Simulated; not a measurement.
The system is InBi.

```xyz
4
Lattice="4.9589 0.0000 0.0000 0.0000 4.9589 0.0000 0.0000 0.0000 4.8396" Properties=species:S:1:pos:R:3 pbc="T T T"
Bi    2.4794    0.0000    2.9434
Bi    0.0000    2.4794    1.8962
In    2.4794    2.4794    0.0000
In    0.0000    0.0000    0.0000
```

| Quantity | Value |
| --- | --- |
| Program | unnamed code |
| Task | relaxation of cell and atoms |
| Functional | PBEsol |
| Dispersion | D4 |
| Potentials or basis | built-in PAW |
| Cutoff | 420 eV (not typed: the program's choice for these potentials) |
| k mesh | 6 × 6 × 6 |
| Occupations | fermi-dirac, width 0.05 eV |
| Spin | no spin polarisation |

At the start: volume 29.75 Å³/atom.

Task: Where does the relaxation end?

Result: It ends after 6 steps and the volume is 28.14 Å³/atom (-5.4 %); space group P4/nmm (No. 129, to 0.05 Å).

Step by step:
```csv
step,energy change (eV),largest force (eV/Å),volume (Å³)
1,0.0000,0.0227,119.01
2,-0.0412,0.0926,111.65
3,-0.0457,0.0240,113.20
4,-0.0466,0.0065,112.92
5,-0.0473,0.0022,112.55
6,-0.0460,0.0022,112.55
```

Final structure:
```
Bi In
1.0
     4.88807    0.00000    0.00000
     0.00000    4.88807    0.00000
     0.00000    0.00000    4.71066
Bi In
2 2
Direct
  0.50000 0.00000 0.59324
  0.00000 0.50000 0.40676
  0.50000 0.50000 0.00000
  0.00000 0.00000 0.00000
```

Caveat: the plane-wave basis is chosen anew once the cell has moved, so the energies of steps on either side of that aren't comparable; the PAW data sets come from PBE, with cores solved anew for the run's functional, which leaves a small shift of forces and pressure.

The PBEsol+D4 cell relaxation behind this (4 atoms in its input) took 26 s of wall time on 2 threads of Arm Neoverse V1, with a peak memory of 0.47 GiB. The command was `dft run input.yaml --threads 2 --pin off --max-ram 5632MiB --backend cpu --events-out ev --progress --plain --runs-dir out`. The host was shared, so the time is rough. The program was a development build.
